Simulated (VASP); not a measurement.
LuAs:

```xyz
2
Lattice="0.0000 2.8382 2.8382 2.8382 0.0000 2.8382 2.8382 2.8382 0.0000" Properties=species:S:1:pos:R:3 pbc="T T T"
Lu    2.8382    2.8382    2.8382
As    0.0000    0.0000    0.0000
```

The cell is a database's computed one.

* Program: VASP 6.6.1
* Task: relaxation of cell and atoms
* Functional: PBEsol
* Dispersion: D3
* Potentials or basis: VASP PAW PBE potentials, release 64 (Lu, As)
* Cutoff: 600 eV
* k mesh: 8 × 8 × 8
* Occupations: fermi-dirac, width 0.05 eV
* Spin: no spin polarisation

At the start: pressure -3.8 GPa; volume 22.86 Å³/atom.

Question: How do energy, volume and symmetry change on relaxing?

Answer: Over 3 steps the energy falls by 13.8 meV/atom and the volume is 21.76 Å³/atom (-4.8 %); space group Fm-3m (No. 225, to 0.05 Å).

Step by step:
| step | energy change (eV) | largest force (eV/Å) | pressure (GPa) | volume (Å³) |
| --- | --- | --- | --- | --- |
| 1 | 0.0000 | 0.0000 | -3.83 | 45.73 |
| 2 | -0.0156 | 0.0000 | 3.27 | 42.20 |
| 3 | -0.0275 | 0.0000 | 0.03 | 43.52 |

Final structure:
```xyz
2
Lattice="0.0000 2.7919 2.7919 2.7919 0.0000 2.7919 2.7919 2.7919 0.0000" Properties=species:S:1:pos:R:3 pbc="T T T"
Lu    2.7919    2.7919    2.7919
As    0.0000    0.0000    0.0000
```

Caveat: the PAW data sets were made with another functional, which shifts forces and pressure a little; pairwise dispersion overbinds metals, which lowers pressure and volume.

The PBEsol+D3 cell relaxation behind this (2 atoms in its input) took 73 s of wall time on one MPI rank of Intel Xeon Platinum 8488C (Sapphire Rapids). The command was `mpirun -np 1 vasp_std > vasp.out`. The host was shared with other jobs.
